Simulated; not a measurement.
Write the native input for the program that does the following.

* Task: relaxation of cell and atoms
* Functional: LDA
* Potentials or basis: built-in PAW
* Cutoff: 420 eV (not typed: the program's choice for these potentials)
* k mesh: 7 × 7 × 7
* Occupations: fermi-dirac, width 0.05 eV
* Spin: no spin polarisation

The system is LaTe.

```
CELL_PARAMETERS angstrom
0.00000 3.21800 3.21800
3.21800 0.00000 3.21800
3.21800 3.21800 0.00000
ATOMIC_POSITIONS crystal
La 0.00000 0.00000 0.00000
Te 0.50000 0.50000 0.50000
```

The input as run:

input.yaml

```yaml
crystal:
  lattice:
    - [0.0, 3.218, 3.218]
    - [3.218, 0.0, 3.218]
    - [3.218, 3.218, 0.0]
  atoms:
    - { symbol: La, position: [0.0, 0.0, 0.0] }
    - { symbol: Te, position: [0.5, 0.5, 0.5] }
hamiltonian:
  xc: lda
  pseudopotentials: { kind: paw }
kpoints:
  mp_grid: { grid: [7, 7, 7] }
scf:
  occupations: { method: fermi_dirac, width: 0.05 }
output:
  forces: true
  stress: true
relax:
  f_tol: 0.01
  max_steps: 40
  cell: { stress_tol: 0.05 }
```

Potentials or basis: built-in PAW.

Launch:

```console
$ dft run input.yaml --threads 2 --pin off --max-ram 5632MiB --backend cpu --events-out ev --progress --plain --runs-dir out
```

Results of the run:

The relaxed volume is 31.94 Å³/atom and the relaxed cell is a = 4.487 Å, b = 4.487 Å, c = 4.487 Å, α = 60.00°, β = 60.00°, γ = 60.00°. The space group after relaxing (to 0.05 Å) is Fm-3m (No. 225). The energy gained by relaxing is 11.5 meV/atom and the ionic steps are 5. The pressure after relaxing is 0.0 GPa.

Caveat: the plane-wave basis is chosen anew once the cell has moved, so the energies of steps on either side of that aren't comparable; the PAW data sets come from PBE, with cores solved anew for the run's functional, which leaves a small shift of forces and pressure.

Run time: 3.4 s on 2 threads of Intel(R) Xeon(R) 6975P-C (Granite Rapids) (shared host), peak memory 0.42 GiB.
